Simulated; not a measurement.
Mg3Sb2:

```
Sb Mg
1.0
     4.58200    0.00000    0.00000
    -2.29100    3.96813    0.00000
     0.00000    0.00000    7.24400
Sb Mg
2 3
Direct
  0.66667 0.33333 0.76500
  0.33333 0.66667 0.23500
  0.00000 0.00000 0.00000
  0.66667 0.33333 0.37000
  0.33333 0.66667 0.63000
```

```yaml
Program: an electronic-structure code
Task: relaxation of cell and atoms
Functional: LDA
Potentials_or_basis: built-in PAW
Cutoff: "420 eV (not typed: the program's choice for these potentials)"
k_mesh: 7 × 7 × 4
Occupations: fermi-dirac, width 0.05 eV
Spin: no spin polarisation
```

At the start: volume 26.34 Å³/atom.

**Question.** Where does the relaxation end?

**Answer.** It ends after 5 steps and the volume is 24.94 Å³/atom (-5.3 %); space group P-3m1 (No. 164, to 0.05 Å).

The path:
| step | energy change (eV) | largest force (eV/Å) | volume (Å³) |
| --- | --- | --- | --- |
| 1 | 0.0000 | 0.3466 | 131.71 |
| 2 | -0.0638 | 0.2644 | 123.48 |
| 3 | -0.0761 | 0.0139 | 124.91 |
| 4 | -0.0763 | 0.0036 | 124.70 |
| 5 | -0.0755 | 0.0036 | 124.70 |

Final structure:
```yaml
crystal:
  lattice:
    - [4.50108, 0.00000, 0.00000]
    - [-2.25054, 3.89805, 0.00000]
    - [0.00000, 0.00000, 7.10739]
  atoms:
    - { symbol: Sb, position: [0.66667, 0.33333, 0.77556] }
    - { symbol: Sb, position: [0.33333, 0.66667, 0.22444] }
    - { symbol: Mg, position: [0.00000, 0.00000, 0.00000] }
    - { symbol: Mg, position: [0.66667, 0.33333, 0.36761] }
    - { symbol: Mg, position: [0.33333, 0.66667, 0.63239] }
```

Caveat: the plane-wave basis is chosen anew once the cell has moved, so the energies of steps on either side of that aren't comparable; the PAW data sets come from PBE, with cores solved anew for the run's functional, which leaves a small shift of forces and pressure.

Timing: the LDA cell relaxation behind this (5 atoms in its input) took 22 s of wall time on 2 threads of Arm Neoverse V1, with a peak memory of 0.43 GiB. The command was `dft run input.yaml --threads 2 --pin off --max-ram 5632MiB --backend cpu --events-out ev --progress --plain --runs-dir out`. The host was shared, so the time is rough. The program was a development build.
